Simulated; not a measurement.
Runs of the program on SrCu2As2. It takes space group I4/mmm (No. 139, tetragonal). Conventional cell: a = 4.186 Å, b = 4.186 Å, c = 10.822 Å, α = 90.00°, β = 90.00°, γ = 90.00°. Sr (site symmetry 4/mmm) is surrounded by 8 As at 3.28 Å and 8 Cu at 3.42 Å. As (site symmetry 4mm) has 4 Cu at 2.46 Å and 1 As at 2.81 Å as nearest neighbours. Around Cu (site symmetry -4m2) lie 4 As at 2.46 Å. The cell is a database's computed one.

| task | level | spin | cell | k mesh | points for each segment of the path | gap on the mesh (eV) | pressure (GPa) | relaxed volume (Å³/atom) | largest force (eV/Å) |
| --- | --- | --- | --- | --- | --- | --- | --- | --- | --- |
| relaxation of cell and atoms | LDA | off | relaxed | 9 × 9 × 9 | - | none | 0.0 | (a) | - |
| band structure | PBEsol | off | as given | 9 × 9 × 9 | 14 | none | -2.2 | - | 0.03 |
| band structure | LDA | off | as given | 9 × 9 × 9 | 14 | none | -5.0 | - | (b) |
| relaxation of cell and atoms | PBEsol | off | relaxed | 9 × 9 × 9 | - | - | 0.0 | 18.41 | - |
| band structure | LDA | SOC, no magnetisation | as given | 7 × 7 × 7 | 14 | none | -5.0 | - | 0.20 |

Alike in all rows: potentials or basis built-in PAW; cutoff (eV) 420; smearing fermi-dirac 0.05 eV.

Question: Estimate the missing entries.

Answer: (a) 17.80; (b) 0.18.

Caveats: the PAW data sets come from PBE, with cores solved anew for the run's functional, which leaves a small shift of forces and pressure; the plane-wave basis is chosen anew once the cell has moved, so the energies of steps on either side of that aren't comparable (some runs).

A k mesh can miss the band edges, and rows without SOC leave out spin-orbit coupling on As, Sr.

A gap of «none» marks a metal or a gap under the smearing width.

Runs at the PBE level aren't shown here.

Wall-clock times with 5 atoms in the input: LDA band structure, 5.5 s; PBEsol band structure, 6.2 s; PBEsol cell relaxation, 14 s; LDA cell relaxation, 18 s; LDA band structure with spin-orbit coupling, 68 s. They ran on 2 threads of AMD EPYC 9R45 (Zen 5). Launch command: `dft run input.yaml --threads 2 --pin off --max-ram 5632MiB --backend cpu --events-out ev --progress --plain --runs-dir out`. The times give a sense of scale, and aren't a controlled comparison. The hosts were shared, so the times are rough. The program was a development build.
